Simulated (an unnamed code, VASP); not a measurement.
## TiSe2: VASP beside the unnamed code

File INCAR:

```
ALGO     = Normal         # electronic algorithm
EDIFF    = 1E-6           # SCF threshold, eV
ENCUT    = 520            # plane-wave cutoff, eV
GGA      = PE             # functional
ISIF     = 2              # what is computed and relaxed
ISMEAR   = 0              # smearing method
LASPH    = T              # aspherical terms in the spheres
LCHARG   = F              # write CHGCAR
LREAL    = F              # projectors in reciprocal space
LWAVE    = F              # write WAVECAR
NBANDS   = 19             # bands
NELM     = 100            # most SCF steps
PREC     = Accurate       # precision mode
SIGMA    = 0.02           # smearing width, eV
```

Contents of KPOINTS:

```
k-points
0
Gamma
  9 9 5
```

POSCAR

```
TiSe2
1.0
    3.5360000000      0.0000000000      0.0000000000
   -1.7680000000      3.0622658278      0.0000000000
    0.0000000000      0.0000000000      6.0040000000
Se Ti
2 1
Direct
    0.6666666667      0.3333333333      0.7448000000
    0.3333333333      0.6666666667      0.2552000000
    0.0000000000      0.0000000000      0.0000000000
```

Contents of input.yaml:

```yaml
crystal:
  lattice:
    - [3.536, 0.0, 0.0]
    - [-1.768, 3.0622658278, 0.0]
    - [0.0, 0.0, 6.004]
  atoms:
    - { symbol: Se, position: [0.6666666667, 0.3333333333, 0.7448] }
    - { symbol: Se, position: [0.3333333333, 0.6666666667, 0.2552] }
    - { symbol: Ti, position: [0.0, 0.0, 0.0] }
hamiltonian:
  xc: pbe
  pseudopotentials: { kind: paw }
kpoints:
  mp_grid: { grid: [9, 9, 5] }
scf:
  occupations: { method: gaussian, width: 0.02 }
output:
  forces: true
  stress: true
  eigenvalues: true
  write_density: true
  write_potential: true
  elf: true
  volumetric_format: npy
```

Alike in both runs: task single point; functional PBE; k mesh 9 × 9 × 5; occupations gaussian, width 0.02 eV; no spin polarisation.

```csv
,VASP,unnamed code
version,VASP 6.6.1,unnamed code
potentials or method,"VASP PAW PBE potentials, release 64 (Se, Ti_sv)",unnamed-code PAW
plane-wave cutoff (eV),520,420
valence electrons in the cell,24,44
```

```csv
,VASP,unnamed code,unnamed code less VASP
gap on the k mesh at the Fermi level (eV),none,none,-
pressure (GPa),1.5,1.4,-0.10
largest component of the traceless stress (GPa),0.79,0.78,-0.014
rms of the force components (eV/Å),0.043,0.034,-0.0083
```

Atom by atom the forces differ by 0.008 eV/Å (rms over components). A gap of «none» marks a metal or a gap that the smearing closes. The functional is the same, so the differences come from potentials, cutoffs and numerics. The two sets of potentials don't hold the same shells in valence.

Caveats: this functional lacks dispersion, which binds the layers, so the pressure and a relaxed spacing across them are unreliable.

Cost of the runs:

|  | VASP | unnamed code |
| --- | --- | --- |
| wall time | not given | 9.9 s |
| run on | 1 core | 2 threads |
| processor | Intel Xeon Platinum 8375C (Ice Lake) | Intel Xeon at 2.5 GHz (Skylake/Cascade Lake) |
| launch command | `mpirun -np 1 vasp_std > vasp.out` | `dft run input.yaml --threads 2 --pin off --max-ram 5632MiB --backend cpu --events-out ev --progress --plain --runs-dir out` |

Each time is that of a single run on a shared host, so it is rough. A time includes anything else that the run computed. The unnamed code was a development build. These times show the scale of the cost.
